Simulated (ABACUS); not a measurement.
## TePd under changes of volume

One of the cells (21.171 Å³/atom); the others are scaled copies at fixed shape and fractional positions:

```
Te Pd
1.0
     4.15210    0.00000    0.00000
    -2.07605    3.59582    0.00000
     0.00000    0.00000    5.67190
Te Pd
2 2
Cartesian
  2.0761 1.1986 4.2539
  0.0000 2.3972 1.4180
  0.0000 0.0000 2.8359
  0.0000 0.0000 0.0000
```

* Program: ABACUS 3.10.1
* Functional: PBEsol
* Potentials or basis: PseudoDojo NC SR 0.4.1 PBEsol standard
* Cutoff: 1129 eV
* Density cutoff: 4517 eV
* Basis: plane waves
* k mesh: 7 × 7 × 5
* Occupations: fermi-dirac, width 0.05 eV
* Spin: no spin polarisation

| volume (Å³/atom) | energy over the lowest point (meV/atom) | pressure (GPa) |
| --- | --- | --- |
| 19.900 | 28.44 | 8.0 |
| 20.324 | 11.49 | 4.9 |
| 20.747 | 2.31 | 2.1 |
| 21.171 | 0.00 | -0.3 |
| 21.594 | 3.76 | -2.5 |
| 22.018 | ? | ? |
| 22.441 | 26.76 | -6.1 |

Question: What does the run at 22.018 Å³/atom give?

Answer: Energy over the lowest point 12.89 meV/atom; pressure -4.4 GPa.

Worked out: A Birch-Murnaghan fit of order 3 (a polynomial in V^(-2/3)) to the other rows has its minimum at 21.11 Å³/atom with B0 = V·E''(V) = 116 GPa and B' = 5.1 at fixed shape and positions, which overstates the stiffness. It gives 12.90 meV/atom at 22.018 Å³/atom, against the run's 12.89, and -dE/dV = -4.4 GPa, against -4.4.

Energies are extrapolated to zero smearing.

Caveats: this set's palladium file may shift the pressure by some GPa.

Timing: 7 timed runs behind this (PBEsol equation of state; inputs of 4 atoms) needed 47 to 55 s of wall time each (median 50 s), on 4 MPI ranks of Intel Xeon Platinum 8259CL (Skylake/Cascade Lake). Launch command: `OMP_NUM_THREADS=1 mpirun -np 4 abacus > log`. The hosts were shared with other jobs, which can slow a run.
